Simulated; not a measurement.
# VPbO3: the cost of one run

Program: an electronic-structure code. Level of theory: DFT PBEsol+U (U_eff = 6 eV on V d), plane waves, PAW, no spin–orbit coupling unless a run says so. These are calculated values, not measurements.

## Step 1: Starting point

The structure is tetragonal, space group P4mm (No. 99). The conventional cell has a = 3.800 Å, b = 3.800 Å, c = 4.670 Å, α = 90.00°, β = 90.00°, γ = 90.00°. Around V (site symmetry 4mm) lie 5 O at 1.67 to 1.98 Å. Around Pb (site symmetry 4mm) lie 4 O at 2.39 Å. O (site symmetry 2mm) has 2 V at 1.98 Å and 2 Pb at 2.39 Å as nearest neighbours. O (site symmetry 4mm) has 1 V at 1.67 Å as nearest neighbours.

Coordinates:

```
CELL_PARAMETERS angstrom
3.80005 0.00000 0.00000
0.00000 3.80005 0.00000
0.00000 0.00000 4.67030
ATOMIC_POSITIONS crystal
V 0.00000 0.00000 0.00000
Pb 0.50000 0.50000 0.57080
O 0.50000 0.00000 0.88060
O 0.00000 0.50000 0.88060
O 0.00000 0.00000 0.35800
```

An earlier series on this cell reached its lowest free state from «ferromagnetic start, free, natural orbitals of the symmetric run filled by rank», perhaps among other starts.

## Step 2: Site moments held (series factor 0.3; the input gives the size)

Input file input.yaml:

```yaml
crystal:
  lattice:
    - [3.80004987, 0.0, 0.0]
    - [0.0, 3.80004987, 0.0]
    - [0.0, 0.0, 4.67029984]
  atoms:
    - { symbol: V, position: [0.0, 0.0, 0.0], spin: 0.23 }
    - { symbol: Pb, position: [0.5, 0.5, 0.5708] }
    - { symbol: O, position: [0.5, 0.0, 0.8806] }
    - { symbol: O, position: [0.0, 0.5, 0.8806] }
    - { symbol: O, position: [0.0, 0.0, 0.358] }
basis:
  ecutwfc: 420
  ecutrho_ratio: 4
kpoints:
  mp_grid: { grid: [5, 5, 4] }
hamiltonian:
  xc: pbesol
  hubbard: { sites: [{ site: 0, l: d, u_eff: 6.0 }] }
scf:
  occupations: { method: gaussian, width: 0.05 }
  lower_state_search: "off"
  max_iter: 150
output:
  forces: true
  stress: true
  eigenvalues: true
  populations: true
  hubbard: { sites: [{ site: 0, l: d }] }
magnetization:
  spin_polarized: true
  spin_locking: { lock_spins: true }
```

The lock stays on to the end, so the result is a constrained state.

On the command line:

```
> dft run input.yaml --threads 4 --pin off --max-ram 6144MiB --backend cpu --events-out ev --progress --plain --runs-dir out
```

What time and memory should one allow on 4 threads of Intel Xeon 6975P-C (Granite Rapids), shared host?

About 4.4 s, with a peak of 0.47 GiB.
